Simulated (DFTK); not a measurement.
## CaF2 under changes of volume

One of the cells (14.167 Å³/atom); the others are scaled copies at fixed shape and fractional positions:

```
Ca F
1.0
     3.74957    0.00000    0.00000
     0.00000    3.74957    0.00000
     0.00000    0.00000    3.02289
Ca F
1 2
Direct
  0.00000 0.00000 0.50000
  0.50000 0.00000 0.00000
  0.00000 0.50000 0.00000
```

The cell comes from a database or a generator and needn't be the stable form of this composition.

* Program: DFTK 0.8.2
* Functional: PBEsol
* Potentials or basis: dojo.nc.sr.pbesol.v0_4_1.standard.upf (PBEsol)
* Cutoff: 1143 eV
* k mesh: 7 × 7 × 9
* Occupations: fermi-dirac, width 0.05 eV
* Spin: no spin polarisation

| volume (Å³/atom) | energy over the lowest point (meV/atom) | pressure (GPa) |
| --- | --- | --- |
| 13.317 | 0.00 | 0.5 |
| 13.600 | 0.58 | -1.2 |
| 13.883 | 4.07 | -2.7 |
| 14.167 | 10.14 | -4.1 |
| 14.450 | 18.52 | -5.3 |
| 14.733 | ? | ? |
| 15.017 | 41.16 | -7.4 |

Task: What does the run at 14.733 Å³/atom give?

Result: Energy over the lowest point 28.93 meV/atom; pressure -6.4 GPa.

Worked out: A Birch-Murnaghan fit of order 3 (a polynomial in V^(-2/3)) to the other rows has its minimum at 13.40 Å³/atom with B0 = V·E''(V) = 84 GPa and B' = 4.6 at fixed shape and positions, which overstates the stiffness. It gives 28.91 meV/atom at 14.733 Å³/atom, against the run's 28.93, and -dE/dV = -6.4 GPa, against -6.4.

Energies are extrapolated to zero smearing.

Run times: 7 timed runs behind this (PBEsol single point; inputs of 3 atoms) took 98 s to 2.2 min of wall time each (median 1.8 min), on one thread of Intel Xeon at 2.7 GHz. Launch command: `julia --threads=1 run.jl`. The hosts were shared with other jobs.
